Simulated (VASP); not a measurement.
# NiH (Fm-3m) in VASP: notebook

The runs below take NiH through single point, density of states, with r2SCAN+D4+U, LDA+U, PBE+D4+U.

Everything below comes from runs of VASP 6.6.1. Logs are shortened: lines on timing, memory, paths and dates and some standing lists are left out, and cuts for length are marked.

### Step 1. Starting point

Symmetry: Fm-3m, No. 225, cubic system. The conventional cell has a = 3.677 Å, b = 3.677 Å, c = 3.677 Å, α = 90.00°, β = 90.00°, γ = 90.00°. Around Ni (site symmetry m-3m) lie 6 H at 1.84 Å. H (site symmetry m-3m) has 6 Ni at 1.84 Å as nearest neighbours.

The cell comes from a database or a generator and needn't be the stable form of this composition.

### Step 2. Single point, r2SCAN+D4+U, collinear spin, typed start

Input file POSCAR:

```
NiH
1.0
    0.0000000000      1.8386712457      1.8386712457
    1.8386712457      0.0000000000      1.8386712457
    1.8386712457      1.8386712457      0.0000000000
Ni H
1 1
Direct
    0.0000000000      0.0000000000      0.0000000000
    0.5000000000      0.5000000000      0.5000000000
```

Input file INCAR.step1:

```
  PREC = Accurate
  ENCUT = 520
  ISMEAR = 1
  SIGMA = 0.1
  LREAL = False
  LASPH = True
  NELM = 150
  ISPIN = 2
  MAGMOM = 1 0
  LMAXMIX = 4
  LDAU = True
  LDAUTYPE = 2
  LDAUL = 2 -1
  LDAUU = 5 0
  LDAUJ = 0 0
  NBANDS = 16
  GGA = PE
  ALGO = Normal
  EDIFF = 1E-4
  LWAVE = True
  LCHARG = False
```

Input file INCAR.step2:

```
  PREC = Accurate
  ENCUT = 520
  EDIFF = 1E-6
  ISMEAR = 1
  SIGMA = 0.1
  LREAL = False
  LASPH = True
  NELM = 150
  ALGO = Normal
  ISIF = 2
  LWAVE = False
  LCHARG = False
  ISPIN = 2
  MAGMOM = 1 0
  LORBIT = 11
  LMAXMIX = 4
  LDAU = True
  LDAUTYPE = 2
  LDAUL = 2 -1
  LDAUU = 5 0
  LDAUJ = 0 0
  LDAUPRINT = 1
  METAGGA = R2SCAN
  LMIXTAU = True
  IVDW = 13
  VDW_S6 = 1.0
  VDW_S8 = 0.6018749
  VDW_A1 = 0.51559235
  VDW_A2 = 5.77342911
  NBANDS = 16
  ISTART = 1
```

Input file KPOINTS:

```
regular mesh
0
Gamma
  12 12 12
```

Potentials or basis: VASP PAW PBE potentials, release 64 (Ni, H).

On the command line:

```bash
$ cat potpaw_PBE.64/Ni/POTCAR potpaw_PBE.64/H/POTCAR > POTCAR
$ cp INCAR.step1 INCAR
$ mpirun -np 1 vasp_std > vasp.out
$ cp INCAR.step2 INCAR
$ mpirun -np 1 vasp_std > vasp.out
```

OUTCAR:

```text
PREC = Accurate
   ENCUT = 520
   EDIFF = 1E-6
   ISMEAR = 1
   LREAL = False
   LASPH = True
   NELM = 150
   ISIF = 2
   ISPIN = 2
   LORBIT = 11
   METAGGA = R2SCAN
   IVDW = 13
   ISTART = 1

 ion  position               nearest neighbor table
   1  0.000  0.000  0.000-   2 1.84   2 1.84   2 1.84   2 1.84   2 1.84   2 1.84
   2  0.500  0.500  0.500-   1 1.84   1 1.84   1 1.84   1 1.84   1 1.84   1 1.84

  LATTYP: Found a face centered cubic cell.
 ALAT       =     3.6773424914

  Lattice vectors:

 A1 = (   0.0000000000,   1.8386712457,   1.8386712457)
 A2 = (   1.8386712457,   0.0000000000,   1.8386712457)
 A3 = (   1.8386712457,   1.8386712457,   0.0000000000)

Analysis of symmetry for initial positions (statically):
=====================================================================
 Subroutine PRICEL returns:
 Original cell was already a primitive cell.

 Routine SETGRP: Setting up the symmetry group for a
 face centered cubic supercell.

 Subroutine GETGRP returns: Found 48 space group operations
 (whereof 48 operations were pure point group operations)
 out of a pool of 48 trial point group operations.

The static configuration has the point symmetry O_h .

Analysis of symmetry for dynamics (positions and initial velocities):
=====================================================================
 Subroutine PRICEL returns:
 Original cell was already a primitive cell.

 Routine SETGRP: Setting up the symmetry group for a
 face centered cubic supercell.

 Subroutine GETGRP returns: Found 48 space group operations
 (whereof 48 operations were pure point group operations)
 out of a pool of 48 trial point group operations.

The dynamic configuration has the point symmetry O_h .

Analysis of structural, dynamic, and magnetic symmetry:
=====================================================================
 Subroutine PRICEL returns:
 Original cell was already a primitive cell.

 Routine SETGRP: Setting up the symmetry group for a
 face centered cubic supercell.

 Subroutine GETGRP returns: Found 48 space group operations
 (whereof 48 operations were pure point group operations)
 out of a pool of 48 trial point group operations.

The overall configuration has the point symmetry O_h .

 Subroutine INISYM returns: Found 48 space group operations
 (whereof 48 operations are pure point group operations),
 and found     1 'primitive' translations

----------------------------------------------------------------------------------------

                                     Primitive cell

  volume of cell :      12.4320

  direct lattice vectors                    reciprocal lattice vectors
     0.000000000  1.838671246  1.838671246    -0.271935508  0.271935508  0.271935508
     1.838671246  0.000000000  1.838671246     0.271935508 -0.271935508  0.271935508
     1.838671246  1.838671246  0.000000000     0.271935508  0.271935508 -0.271935508

  length of vectors
     2.600273812  2.600273812  2.600273812     0.471006117  0.471006117  0.471006117

  position of ions in fractional coordinates (direct lattice)
     0.000000000  0.000000000  0.000000000
     0.500000000  0.500000000  0.500000000

  ion indices of the primitive-cell ions
   primitive index   ion index
                 1           1
                 2           2

----------------------------------------------------------------------------------------

 KPOINTS: regular mesh

[... 67 lines left out ...]
   EDIFF  = 0.1E-05   stopping-criterion for ELM
   LREAL  =      F    real-space projection
   EDIFFG = 0.1E-04   stopping-criterion for IOM
   NSW    =      0    number of steps for IOM
   IBRION =     -1    ionic relax: 0-MD 1-quasi-New 2-CG
   NFREE  =      0    steps in history (QN), initial steepest desc. (CG)
   ISIF   =      2    stress and relaxation
   ISYM   =      2    0-nonsym 1-usesym 2-fastsym
   POTIM  = 0.5000    time-step for ionic-motion
   TEBEG  =    0.0;   TEEND  =   0.0 temperature during run
   PSTRESS=    0.0 pullay stress
   NELECT =      11.0000    total number of electrons
   NUPDOWN=      -1.0000    fix difference up-down
   EMIN   =  10.00;   EMAX   =-10.00  energy-range for DOS
   EFERMI =   0.00;   METHOD = LEGACY
   ISMEAR =     1;   SIGMA  =   0.10  broadening in eV -4-tet -1-fermi 0-gaus
   EFERMI_NEDOS =   21; number of points for ismear=-14 and -15
   IALGO  =     38    algorithm
   IMIX   =      4    mixing-type and parameters
     AMIX     =   0.40;   BMIX     =  1.00
     AMIX_MAG =   1.60;   BMIX_MAG =  1.00
  volume/ion in A,a.u.               =       6.22        41.95
  Fermi-wavevector in a.u.,A,eV,Ry     =   1.571659  2.970005 33.607912  2.470112
  Thomas-Fermi vector in A             =   2.673210
   LORBIT       =     11    0 simple, 1 ext, 2 COOP (PROOUT), +10 PAW based schemes
 LDA+U is selected, type is set to LDAUTYPE =  2
   angular momentum for each species LDAUL =     2   -1
   U (eV)           for each species LDAUU =   5.0  0.0
   J (eV)           for each species LDAUJ =   0.0  0.0
   METAGGA = R2SCAN    functional components
   LHFCALC =     F    Hartree Fock is set to
   AEXX    =    0.0000 exact exchange contribution
   IVDW    =    13    specifies the selected vdW correction
   LEPSILON=     F    determine dielectric tensor
   LRPA    =     F    only Hartree local field effects (RPA)
 spin polarized calculation
 Methfessel and Paxton  Order N= 1 SIGMA  =   0.10
  energy-cutoff  :      520.00
  volume of cell :       12.43
 maximum number of plane-waves:       347
   NGX =  9   NGY =  9   NGZ =  9

atom =   1  type =  1  l = 2

 onsite density matrix

spin component  1

  0.9026 -0.0000  0.0000  0.0000 -0.0000
 -0.0000  0.9026  0.0000  0.0000  0.0000
  0.0000  0.0000  0.8505  0.0000 -0.0000
  0.0000  0.0000  0.0000  0.9026 -0.0000
 -0.0000  0.0000 -0.0000 -0.0000  0.8505

spin component  2

  0.9026 -0.0000  0.0000  0.0000 -0.0000
 -0.0000  0.9026  0.0000  0.0000  0.0000
  0.0000  0.0000  0.8506  0.0000 -0.0000
  0.0000  0.0000  0.0000  0.9026 -0.0000
 -0.0000  0.0000 -0.0000 -0.0000  0.8506

 occupancies and eigenvectors

  o =  0.8505  v =  0.0000  0.0000 -0.0088  0.0000 -1.0000  0.0000  0.0000  0.0000  0.0000  0.0000      0.0000  0.0000  0.0000  0.0000  0.0000  0.0000  0.0000  0.0000  0.0000  0.0000
  o =  0.8505  v =  0.0000 -0.0000  1.0000  0.0000 -0.0088  0.0000  0.0000  0.0000  0.0000  0.0000      0.0000  0.0000  0.0000  0.0000  0.0000  0.0000  0.0000  0.0000  0.0000  0.0000
  o =  0.8506  v =  0.0000  0.0000  0.0000  0.0000  0.0000  0.0000 -0.0000 -0.1666 -0.0000 -0.9860      0.0000  0.0000  0.0000  0.0000  0.0000  0.0000  0.0000  0.0000  0.0000  0.0000
  o =  0.8506  v =  0.0000  0.0000  0.0000  0.0000  0.0000  0.0000 -0.0000 -0.9860  0.0000  0.1666      0.0000  0.0000  0.0000  0.0000  0.0000  0.0000  0.0000  0.0000  0.0000  0.0000
  o =  0.9026  v =  0.0000 -0.4270  0.0000 -0.9043 -0.0000  0.0000  0.0000  0.0000  0.0000  0.0000      0.0000  0.0000  0.0000  0.0000  0.0000  0.0000  0.0000  0.0000  0.0000  0.0000
  o =  0.9026  v =  1.0000  0.0000  0.0000  0.0000  0.0000  0.0000  0.0000  0.0000  0.0000  0.0000      0.0000  0.0000  0.0000  0.0000  0.0000  0.0000  0.0000  0.0000  0.0000  0.0000
  o =  0.9026  v =  0.0000 -0.9043 -0.0000  0.4270 -0.0000  0.0000  0.0000  0.0000  0.0000  0.0000      0.0000  0.0000  0.0000  0.0000  0.0000  0.0000  0.0000  0.0000  0.0000  0.0000
  o =  0.9026  v =  0.0000  0.0000  0.0000  0.0000  0.0000  0.0000  0.1616 -0.0000 -0.9869  0.0000      0.0000  0.0000  0.0000  0.0000  0.0000  0.0000  0.0000  0.0000  0.0000  0.0000
  o =  0.9026  v =  0.0000  0.0000  0.0000  0.0000  0.0000  0.0000 -0.9869  0.0000 -0.1616  0.0000      0.0000  0.0000  0.0000  0.0000  0.0000  0.0000  0.0000  0.0000  0.0000  0.0000
  o =  0.9026  v =  0.0000  0.0000  0.0000  0.0000  0.0000  1.0000  0.0000  0.0000  0.0000  0.0000      0.0000  0.0000  0.0000  0.0000  0.0000  0.0000  0.0000  0.0000  0.0000  0.0000

 number of electron      11.0000008 magnetization      -0.0001990

 Free energy of the ion-electron system (eV)
  ---------------------------------------------------
  ext. energy  EPLUGINS =         0.00000000
  ---------------------------------------------------
  free energy    TOTEN  =       -12.60462270 eV

  energy without entropy =      -12.60444765  energy(sigma->0) =      -12.60456435

 E-fermi :   8.3678     XC(G=0): -14.1922

 val. band max:        8.3252889228   @ k =   0.4167   0.4167   0.0000
 cond. band min:       8.3888873472   @ k =  -0.2500   0.2500   0.0833
 fundamental gap:      0.0635984244
 Fermi energy:         8.3677981973

 spin component 1

 k-point     1 :       0.0000    0.0000    0.0000
  band No.  band energies     occupation
      1      -3.6128      1.00000
      2       5.8405      1.00000
      3       5.8405      1.00000
      4       5.8405      1.00000
      5       7.0537      1.00000
      6       7.0537      1.00000
[... 895 lines left out ...]
      5       7.4627      1.00000
      6       8.4610     -0.01662
[... 8 lines left out ...]
     15      47.0279      0.00000
     16      48.5284      0.00000

 [... further k-points ...]

------------------------ aborting loop because EDIFF is reached ----------------------------------------

  DFT-D4 for vdW energy calculation

  Edisp (eV):   -0.20602

  FORCE on cell =-STRESS in cart. coord.  units (eV):
  Direction    XX          YY          ZZ          XY          YZ          ZX
  --------------------------------------------------------------------------------------
  -------------------------------------------------------------------------------------
  Total      -1.19812    -1.19812    -1.19812    -0.00000     0.00000     0.00000
  in kB    -154.40710  -154.40710  -154.40710    -0.00000     0.00000     0.00000
  external pressure =     -154.41 kB  Pullay stress =        0.00 kB

 VOLUME and BASIS-vectors are now :
 -----------------------------------------------------------------------------
  energy-cutoff  :      520.00
  volume of cell :       12.43
      direct lattice vectors                 reciprocal lattice vectors
     0.000000000  1.838671246  1.838671246    -0.271935508  0.271935508  0.271935508
     1.838671246  0.000000000  1.838671246     0.271935508 -0.271935508  0.271935508
     1.838671246  1.838671246  0.000000000     0.271935508  0.271935508 -0.271935508

 POSITION                                       TOTAL-FORCE (eV/Angst)
 -----------------------------------------------------------------------------------
      0.00000      0.00000      0.00000         0.000000     -0.000000      0.000000
      1.83867      1.83867      1.83867        -0.000000      0.000000     -0.000000
 -----------------------------------------------------------------------------------
    total drift:                               -0.000000     -0.000000     -0.000000

  FREE ENERGIE OF THE ION-ELECTRON SYSTEM (eV)
  ---------------------------------------------------
  free  energy   TOTEN  =       -12.8106472949 eV

  energy  without entropy=      -12.8104722428  energy(sigma->0) =      -12.81058894

 total charge

# of ion       s       p       d       tot
------------------------------------------
    1        0.387   0.480   8.781   9.648
    2        0.498   0.033   0.000   0.530
--------------------------------------------------
tot          0.885   0.513   8.781  10.179

 magnetization (x)

# of ion       s       p       d       tot
------------------------------------------
    1       -0.000  -0.000  -0.000  -0.000
    2        0.000   0.000   0.000   0.000
--------------------------------------------------
tot         -0.000  -0.000  -0.000  -0.000
```

Wall time 1.8 min (1 thread of AMD EPYC 7R13 (Zen 3), shared host); peak memory 0.12 GiB.

What came out:

```yaml
Free_energy: -12.8106 eV
Pressure: -15.4 GPa
Band_gap_on_the_k_mesh: none (metal or under the smearing width)
Net_moment: 0.00 μB per cell
Valence_electrons_inside_the_program's_atomic_spheres: Ni 9.65; H 0.53
Dispersion_energy_per_atom: -0.103 eV
```

Eigenvalues of the final occupation matrices:
| site | spin | trace | eigenvalues |
| --- | --- | --- | --- |
| site 1 d | 1 | 4.41 | 0.85 0.85 0.90 0.90 0.90 |
| site 1 d | 2 | 4.41 | 0.85 0.85 0.90 0.90 0.90 |

Caveat: the PAW data sets were made with another functional, which shifts forces and pressure a little; pairwise dispersion overbinds metals, which lowers pressure and volume; the U is typed as a test and isn't derived for this compound. The state reached can hang on the start; a lower one may exist.

(Continued in part 2 of 2.)
